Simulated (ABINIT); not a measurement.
Write the native input for ABINIT 10.8.3 (patched build) that does the following.

```
Task                : single point
Functional          : r2SCAN
Potentials or basis : JTH PAW PBE v2.0
Cutoff              : 653 eV
k mesh              : 5 × 5 × 3
Occupations         : fermi-dirac, width 0.05 eV
Spin                : no spin polarisation
Fine-grid cutoff    : 1251.72 eV
```

The system is HfS2.

```
CELL_PARAMETERS angstrom
3.63966 0.00000 0.00000
-1.81983 3.15204 0.00000
0.00000 0.00000 6.05556
ATOMIC_POSITIONS crystal
Hf 0.00000 0.00000 0.00000
S 0.33333 0.66667 0.23605
S 0.66667 0.33333 0.76395
```

The cell is a database's computed one.

These files were run (other wordings do the same):

run.abi

```
# Pseudopotentials
pp_dirpath "./"
pseudos "Hf.GGA_PBE-JTH.xml, S.GGA_PBE-JTH.xml"

# Structure
acell 6.8779684858 6.8779684858 11.4433545989
rprim
     1.0000000000     0.0000000000     0.0000000000
    -0.5000000000     0.8660254038     0.0000000000
     0.0000000000     0.0000000000     1.0000000000
ntypat 2
znucl 72 16
natom 3
typat 1 2 2
xred
     0.0000000000     0.0000000000     0.0000000000
     0.3333333333     0.6666666667     0.2360479500
     0.6666666667     0.3333333333     0.7639520500

# Plane-wave basis
ecut 24.0
pawecutdg 46.0

# k points
kptopt 1
ngkpt 5 5 3
nshiftk 1
shiftk 0.0 0.0 0.0

# Exchange and correlation
ixc -497498
usekden 1
pawxcdev 0

# Bands and occupations
nband 16
occopt 3
tsmear 0.00183747

# SCF cycle
nstep 100
tolvrs 1.0e-7

# Output
iomode 3
prtwf 0
prteig 0
prtebands 0
enunit 2
prtden 1
prtvha 1
prtvclmb 1
prtpot 1
```

Potentials or basis: JTH PAW PBE v2.0.

Launch:

```console
$ abinit run.abi > log 2>&1
```

Results of the run:

```json
{
 "Pressure": "0.7 GPa",
 "Largest force": "0.005 eV/Å",
 "Band gap on the k mesh": "1.66 eV, indirect (least direct gap 2.33 eV)",
 "Valence electrons inside the program's atomic spheres": "Hf 9.37; S 3.61"
}
```

Caveat: the PAW data sets were made with another functional, which shifts forces and pressure a little; spin-orbit coupling is left out, which moves the levels of the heavy elements; an odd mesh through Γ misses points on the zone boundary, where band edges often lie.

Run time: 70 s on 1 thread of Arm Neoverse V1, on a shared host, peak memory 0.19 GiB.
